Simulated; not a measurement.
A plane-wave DFT run (scalar-relativistic PAW potentials unless the input names others): input and command.

```yaml
crystal:
  lattice:
    - [-4.2699274964, 0.0, 0.0]
    - [0.0, -4.2699274964, 0.0]
    - [0.0, 0.0, 10.0936027463]
  atoms:
    - { symbol: Ca, position: [0.5, 0.5, 0.5] }
    - { symbol: Ca, position: [1.0, 0.0, 0.0] }
    - { symbol: Ge, position: [0.0, 0.0, 0.3761723881] }
    - { symbol: Ge, position: [0.5, 0.5, 0.8761723881] }
    - { symbol: Ge, position: [0.0, 0.0, 0.6238276119] }
    - { symbol: Ge, position: [0.5, 0.5, 0.1238276119] }
    - { symbol: Pd, position: [0.5, 1.0, 0.75] }
    - { symbol: Pd, position: [0.0, 0.5, 0.25] }
    - { symbol: Pd, position: [1.0, 0.5, 0.75] }
    - { symbol: Pd, position: [0.5, 0.0, 0.25] }
basis:
  ecutwfc: 420
kpoints:
  mp_grid: { grid: [11, 11, 5] }
hamiltonian:
  xc: rpbe
scf:
  occupations: { method: gaussian, width: 0.15 }
  convergence: { dr2_threshold: 1.0e-05 }
  lower_state_search: light
output:
  forces: true
  eigenvalues: true
  stress: true
```

```bash
dft run input.yaml --threads 2 --pin off --max-ram 5120MiB --backend cpu --events-out ev --progress --plain --runs-dir out
```

Abridged log:
```
Warning: scf.convergence.dr2_threshold = 1e-5 eV is looser than this run's default, which is 1e-7 eV or tighter. The error in the forces grows as the threshold's square root, so leave the key out unless less accurate forces are enough
Warning: output.stress: scf.convergence.dr2_threshold = 1e-5 eV is looser than the 1e-9 eV advised for a printed stress (1e-10 eV for each atom of the cell: 10). ...
Basis set: ecut = 420 eV, 3601 PW (Γ), exchange–correlation on 60×60×144 points (8 copies of the dense FFT grid, shifted against one another)
Bands: 89, of which v1, the nominal top of the filled ones, is band 74 counted from 1 (73 counted from 0)
Symmetry: 32 space group operations
k-points: 63 of 605
SCF iter   1: F=—  HF=-48774.091739 eV  |F-HF|=—  |Δ(HF+E_count)|=         —  Δρ=4.89e-3  dr2=5.56e-2  ethr=1.77e-3  ⟨swp⟩=7.0  Hψ=22075  notcnv=0  defer=5
SCF iter   2: F=—  HF=-48774.087320 eV  |F-HF|=—  |Δ(HF+E_count)|=   4.42e-3  Δρ=1.81e-3  dr2=7.26e-3  ethr=3.76e-5  ⟨swp⟩=1.7  Hψ=8396  notcnv=0  defer=5
SCF iter   3: F=—  HF=-48774.087002 eV  |F-HF|=—  |Δ(HF+E_count)|=   3.18e-4  Δρ=7.24e-4  dr2=1.17e-3  ethr=4.91e-6  ⟨swp⟩=2.1  Hψ=6592  notcnv=0  defer=5
SCF iter   4: F=—  HF=-48774.086871 eV  |F-HF|=—  |Δ(HF+E_count)|=   1.31e-4  Δρ=1.86e-4  dr2=8.24e-5  ethr=7.89e-7  ⟨swp⟩=2.0  Hψ=8684  notcnv=0  defer=5
SCF iter   5: F=—  HF=-48774.086853 eV  |F-HF|=—  |Δ(HF+E_count)|=   1.82e-5  Δρ=8.11e-5  dr2=1.52e-5  ethr=5.57e-8  ⟨swp⟩=2.0  Hψ=8685  notcnv=0  defer=5
SCF iter   6: F=-48774.086853 eV  HF=-48774.086854 eV  |F-HF|=4.76e-7  |Δ(HF+E_count)|=   1.15e-6  Δρ=2.57e-5  dr2=2.35e-6  ethr=6.76e-9  ⟨swp⟩=8.1  Hψ=21982  notcnv=0
SCF 1 converged in 6 iterations: F = -48774.086853 eV  dr2 = 2.35e-6
SCF converged after 6 iterations
Free energy (F): -48774.086853 eV
Harris-Foulkes:  -48774.086854 eV  (|F-HF|=4.76e-7)
Internal energy: -48774.029637 eV  (E = F + TS)
E sigma→0 (E₀):  -48774.058245 eV
Entropy (-TS):   -0.057217 eV (-5.722 meV/atom)
Fermi energy:    13.647755 eV
--- Forces (eV/Å), atoms counted from 1 ---
  atom   1  Ca     0.00000000     0.00000000     0.00000000
  atom   2  Ca     0.00000000     0.00000000     0.00000000
  atom   3  Ge     0.00000000     0.00000000     0.34705958
  atom   4  Ge     0.00000000     0.00000000     0.34705958
  atom   5  Ge     0.00000000     0.00000000    -0.34705958
  atom   6  Ge     0.00000000     0.00000000    -0.34705958
  atom   7  Pd     0.00000000     0.00000000     0.00000000
  atom   8  Pd     0.00000000     0.00000000     0.00000000
  atom   9  Pd     0.00000000     0.00000000     0.00000000
  atom  10  Pd     0.00000000     0.00000000     0.00000000
--- Stress (GPa, compression-positive) ---
        8.014764       0.000000       0.000000
        0.000000       8.014764       0.000000
        0.000000       0.000000       7.340781
  P = ⅓ Tr σ = 7.7901 GPa (77.901 kbar)
```

Apart from outputs and empty bands, the input differs from a reference run on usual settings in scf.convergence.dr2_threshold: not typed → 1e-05; scf.lower_state_search: not typed → "light"; hamiltonian.xc: "pbesol" → "rpbe". The reference, at the same geometry (not necessarily relaxed), gave pressure 0.04 GPa, largest force 0.014 eV/Å, no gap on the mesh. This run converged in 6 SCF iterations (reference: 8) with a total energy on another zero, pressure 7.79 GPa, largest force 0.347 eV/Å, no gap on the mesh. Its SCF threshold is looser than usual. The Hamiltonian differs as well, so the change in the result can't be put down to that alone.

The run took 18 s on 2 threads of Intel(R) Xeon(R) CPU @ 2.80GHz (Skylake/Cascade Lake), with other jobs on the host, peak memory 1 GiB.